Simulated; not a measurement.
**Does NaMgF3 in P4mm form from MgF2 and NaF?**

Plane-wave DFT with scalar-relativistic PAW potentials, cutoff 420 eV, Γ-centred meshes chosen by cell and gap, Gaussian smearing with energies taken to zero width. Every cell was relaxed (cell and atoms) in a run of its own, within the symmetry of its start. Functional: PBE.

The ternary relaxed to P4mm, 5 atoms in the computed cell, a = 3.961 Å, c = 3.975 Å; sites (symmetry × multiplicity) Na 4mm × 1, Mg 4mm × 1, F 2mm. × 2 + 4mm × 1.

Total energies hold large constants for each element; a whole number of eV per atom of each element is taken off below, which cancels in a balanced reaction.

| compound | lowest structure computed | structures tried | V (Å³/atom) | gap on mesh (eV) | E (eV per formula unit, common shift removed) |
| --- | --- | --- | --- | --- | --- |
| NaMgF3 | P4mm | 3 | 12.47 | 5.92 | -14.9174 |
| MgF2 | P4_2/mnm | 7 | 11.38 | 6.84 | -9.5552 |
| NaF | Fm-3m | 4 | 12.98 | 6.09 | -5.4313 |

Q: Balance the reaction and work out its energy at 0 K.

A: The balance is MgF2 + NaF → NaMgF3. ΔE = 0.069 eV per formula unit, 13.8 meV/atom, and the volume changes by 3.8 %. This form of the ternary lies above these binaries, so at 0 K it is at best metastable, by at least this much: a few tens of meV per atom are within reach of entropy at synthesis temperatures (k_BT is 86 meV at 1000 K), though mixing entropy favours a disordered solid solution, not this ordered cell. Against the elements it is bound by 3.18 eV/atom, 230 times the size of this reaction energy: the binaries together are bound more strongly still, and stability is decided by the small difference. A lower form of a binary that wasn't tried would raise the value, and a lower form of the ternary would lower it.

Run times: 6 timed runs behind this took 0.55 to 33 s of wall time each (median 4.5 s), on 1 to 4 threads of Arm Neoverse V2 or Intel Xeon 6975P-C (Granite Rapids), where recorded. Launch command of the longest: `dft run input.yaml --threads 1 --pin off --max-ram 2560MiB --backend cpu --events-out ev --progress --plain --runs-dir out`. Some hosts were shared with other jobs. The program was a development build.
